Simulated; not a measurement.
Crystal: VAu4.

```
CELL_PARAMETERS angstrom
-3.24553 3.24553 2.01503
3.24553 -3.24553 2.01503
3.24553 3.24553 -2.01503
ATOMIC_POSITIONS crystal
Au 0.20474 0.60342 0.80816
Au 0.79526 0.39658 0.19184
Au 0.60342 0.79526 0.39867
Au 0.39658 0.20474 0.60133
V 0.00000 0.00000 0.00000
```

The cell is a database's computed one.

A run of the program on this cell left the log below. Logs are shortened: lines on timing, memory, paths and dates and some standing lists are left out, and cuts for length are marked.

```text
Warning: RAYON_NUM_THREADS=2 ignored (pool sized by the plan → 2); use --threads N
Au: projections on atomic orbitals take those of the free atom [Kr 4d10 4f14] 5s2 5p6 5d10 6s1, of charge +0.00 (hamiltonian.pseudopotentials.projection_atoms); the dataset's partial waves leave at most 9.9e-5 of an orbital's norm unspanned inside its sphere
V: projections on atomic orbitals take those of the free atom [Ne] 3s2 3p6 3d3 4s2, of charge +0.00 (hamiltonian.pseudopotentials.projection_atoms); the dataset's partial waves leave at most 5.8e-7 of an orbital's norm unspanned inside its sphere
Engine: dft, x86_64-unknown-linux-gnu
Pseudopotentials: kind: paw
Pseudopotential: Au, paw, valence charge 19, recommended cutoff 420 eV (normal), Au.paw
Pseudopotential: V, paw, valence charge 13, recommended cutoff 420 eV (normal), V.paw
Functional definition: PBE
  parameter kappa = 0.804
  parameter beta = 0.06672455060314922
  exchange = pbe_x(kappa = kappa, mu = beta*pi^2/3)
  correlation = pbe_c(beta = beta)
Crystal: 5 atoms, lattice volume = 84.901 Å³
Basis set: ecut = 420 eV, 1671 PW (Γ), exchange–correlation on 72×72×72 points (8 copies of the dense FFT grid, shifted against one another)
Bands: 55, of which v1, the nominal top of the filled ones, is band 45 counted from 1 (44 counted from 0)
Symmetry: 8 space group operations
Space group: I4/m (ITA 87), of the structure as read, at distance tolerance 4.4e-5 Å
Magnetic group: BNS 87.75 (UNI 735), of the structure as read, at distance tolerance 4.4e-5 Å
[... 95 lines left out ...]
  E_ewald      = -12934.066148
  E_smearing   = -0.010548  (= −TS)
  E_closure    = 0.000000  (closes the sum)
  Σ components = -55505.563559   (vs F -55505.563559, Δ=0.00e0)
--- Forces (eV/Å), atoms counted from 1 ---
  atom   1  Au    -0.12543126    -0.25372345    -0.04283657
  atom   2  Au     0.12543126     0.25372345     0.04283657
  atom   3  Au     0.28442794    -0.11529380     0.05406131
  atom   4  Au    -0.28442794     0.11529380    -0.05406131
  atom   5  V      0.00000000     0.00000000     0.00000000
  max |Σ_I F_I| component: 0.00e0 eV/Å
--- Stress (GPa, compression-positive) ---
       12.871470      -0.038706       0.105701
       -0.038783      12.825451       0.175014
        0.105650       0.175018      12.348705
  P = ⅓ Tr σ = 12.6819 GPa (126.819 kbar)
--- Band table (eV; the first three rows and the last of 224) ---
  k-point 0 ↑: bands = ["-85.8073", "-85.8003", "-85.7904", "-85.7876", "-46.1453", "-37.3506", "-37.3363", "-37.3243", "-37.3187", "-37.3150", "-37.3074", "-37.2906", "-37.2628", "-37.2464", "-37.2085", "-37.1909", "-37.1843", "-20.0430", "-20.0208", "-19.9843", "9.8412", "11.7103", "11.7154", "11.9514", "12.1291", "12.1874", "12.2381", "12.3512", "12.3928", "12.7096", "12.7216", "13.0147", "13.1391", "13.6968", "13.8667", "14.4194", "14.4876", "14.4992", "14.5569", "15.5230", "15.6926", "15.8911", "16.3852", "16.7763", "19.0147", "20.3333", "21.0379", "21.0394", "22.0984", "22.3372", "26.5857", "26.6771", "26.6875", "27.4717", "27.5193"]
  k-point 1 ↑: bands = ["-85.8069", "-85.8008", "-85.7909", "-85.7877", "-46.1455", "-37.3534", "-37.3339", "-37.3294", "-37.3256", "-37.3080", "-37.3042", "-37.2789", "-37.2582", "-37.2472", "-37.2108", "-37.1997", "-37.1845", "-20.0426", "-20.0206", "-19.9841", "10.0847", "11.3866", "11.6573", "11.7122", "12.0415", "12.0529", "12.3463", "12.4715", "12.5135", "12.6703", "12.7986", "13.0508", "13.6497", "13.7430", "13.9344", "14.2589", "14.3659", "14.5750", "14.7340", "15.3456", "15.6368", "16.0235", "16.3878", "16.8120", "18.4016", "20.0801", "20.4088", "21.0489", "22.0431", "24.0557", "25.6449", "26.3214", "26.4079", "26.7831", "27.3056"]
  k-point 2 ↑: bands = ["-85.8059", "-85.8016", "-85.7918", "-85.7882", "-46.1457", "-37.3602", "-37.3416", "-37.3366", "-37.3092", "-37.3074", "-37.2880", "-37.2612", "-37.2509", "-37.2497", "-37.2226", "-37.2170", "-37.1849", "-20.0419", "-20.0201", "-19.9838", "10.7312", "11.0319", "11.3287", "11.6219", "11.9215", "12.0767", "12.1706", "12.4768", "12.5863", "12.6982", "13.1084", "13.1805", "13.5603", "14.0626", "14.1702", "14.2733", "14.3617", "14.5401", "14.8573", "15.1529", "15.5941", "15.9390", "16.5835", "16.8215", "17.4205", "19.9055", "20.3546", "20.9407", "22.0986", "24.1560", "25.5436", "25.6588", "25.9792", "26.3996", "27.4239"]
  k-point 111 ↓: bands = ["-85.7973", "-85.7895", "-85.7830", "-85.7752", "-43.5444", "-37.3562", "-37.3349", "-37.3026", "-37.2927", "-37.2855", "-37.2552", "-37.2451", "-37.2432", "-37.2309", "-37.2301", "-37.2267", "-37.1850", "-17.5205", "-17.4480", "-17.3397", "11.0298", "11.3099", "11.6109", "11.6424", "11.6475", "11.8392", "12.5221", "12.6059", "12.6263", "12.7792", "13.3722", "13.3755", "14.0121", "14.4734", "14.6803", "14.8809", "14.8892", "15.1125", "15.5066", "15.5914", "15.5939", "16.6590", "16.6688", "16.9045", "20.8362", "22.4022", "22.4973", "23.1366", "23.2195", "23.4963", "26.5595", "29.4365", "29.4636", "30.4244", "30.7282"]
Occupation matrices written to <dir>
```

Question: Write the input and the command behind it.

Answer: Single point with PBE+U, collinear spin, ferromagnetic start. The files as run (others can give the same):

input.yaml
```yaml
crystal:
  lattice:
    - [-3.2455251747, 3.2455251747, 2.01502802]
    - [3.2455251747, -3.2455251747, 2.01502802]
    - [3.2455251747, 3.2455251747, -2.01502802]
  atoms:
    - { symbol: Au, position: [0.20474355, 0.60341642, 0.80815997] }
    - { symbol: Au, position: [0.79525645, 0.39658358, 0.19184003] }
    - { symbol: Au, position: [0.60341642, 0.79525645, 0.39867287] }
    - { symbol: Au, position: [0.39658358, 0.20474355, 0.60132713] }
    - { symbol: V, position: [0.0, 0.0, 0.0], spin: 2.0 }
hamiltonian:
  xc: pbe
  pseudopotentials: { kind: paw }
  hubbard:
    sites: [{ species: Au, l: d, u_eff: 4.0 }, { species: V, l: d, u_eff: 4.0 }]
magnetization:
  spin_polarized: true
kpoints:
  mp_grid: { grid: [6, 6, 6] }
scf:
  occupations: { method: fermi_dirac, width: 0.05 }
output:
  forces: true
  stress: true
  eigenvalues: true
```

Potentials or basis: built-in PAW.
Run with:
```sh
$ dft run input.yaml --threads 2 --pin off --max-ram 5632MiB --backend cpu --events-out ev --progress --plain --runs-dir out
```

Caveat: the magnetic or orbital state may not be the lowest; the U is typed as a test and isn't derived for this compound.
